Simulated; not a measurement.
**YbSn3 (Pm-3m): equation of state**

The task here is to estimate one member of a computed series from the others.

Computed with an electronic-structure code (DFT r²SCAN, scalar-relativistic, plane waves, PAW, unless a step's input says otherwise).

## The system as given

The structure is cubic, space group Pm-3m (No. 221). The conventional cell has a = 4.683 Å, b = 4.683 Å, c = 4.683 Å, α = 90.00°, β = 90.00°, γ = 90.00°. Yb (site symmetry m-3m) is surrounded by 12 Sn at 3.31 Å. Around Sn (site symmetry 4/mmm) lie 4 Yb at 3.31 Å and 8 Sn at 3.31 Å.

As a file:

```xyz
4
Lattice="4.6835 0.0000 0.0000 0.0000 4.6835 0.0000 0.0000 0.0000 4.6835" Properties=species:S:1:pos:R:3 pbc="T T T"
Yb    0.0000    0.0000    0.0000
Sn    0.0000    2.3417    2.3417
Sn    2.3417    0.0000    2.3417
Sn    2.3417    2.3417    0.0000
```

This cell comes from an earlier session at r²SCAN: 25.683 Å³/atom at 0.00 GPa, on a 8×8×8 mesh.

Volume factors to run: 0.980, 1.020, 0.960, 1.040.

Set-up of the first run:

Input file input.yaml:

```yaml
crystal:
  lattice:
    - [4.6520532255, 0.0, 0.0]
    - [0.0, 4.6520532255, 0.0]
    - [0.0, 0.0, 4.6520532255]
  atoms:
    - { symbol: Yb, position: [0.0, 0.0, 0.0] }
    - { symbol: Sn, position: [0.0, 0.5, 0.5] }
    - { symbol: Sn, position: [0.5, 0.0, 0.5] }
    - { symbol: Sn, position: [0.5, 0.5, 0.0] }
basis:
  ecutwfc: 500
  ecutrho_ratio: 4
kpoints:
  mp_grid: { grid: [8, 8, 8] }
hamiltonian:
  xc: r2scan
scf:
  occupations: { method: gaussian, width: 0.05 }
output:
  forces: true
  stress: true
  eigenvalues: true
```

Run with:

```console
$ dft run input.yaml --threads 4 --pin off --max-ram 10240MiB --backend cpu --events-out ev --progress --plain --runs-dir out
```

Steps of the session up to this table: Scaling the volume by 0.980; At 1.020 of the relaxed volume; Volume × 0.960; At 1.040 of the relaxed volume.

One of the session's tables, all rows but one given; the rest of the session is left out.

It belongs to the step «The fit». 

```
volume (Å³/atom)  energy (meV/atom)  pressure (GPa)
          24.656               7.68            2.48
          25.169                  ?               ?
          25.683               0.00            0.00
          26.197               1.71           -1.05
          26.710               6.58           -1.99
```

Estimate the missing values for volume (Å³/atom) = 25.169.

Worked estimate for «energy (meV/atom)». A straight line through the neighbours (24.656, 7.68) and (25.683, 0.00) gives 7.68 + (0.00 − 7.68) × (25.169 − 24.656) / (25.683 − 24.656) = 3.84; a parabola fitted to 3 rows on both sides gives 1.99.

The run gave: energy (meV/atom): 1.84; pressure (GPa): 1.17. In «energy (meV/atom)» the line misses by +2.00 and the parabola by +0.15.

Timing: 5 of the runs behind this (r2SCAN single point; inputs of 4 atoms) took 4 to 13 s of wall time each (median 4.1 s), on 4 threads of Intel Xeon 6975P-C (Granite Rapids). The hosts were shared with other jobs. The program was a development build.
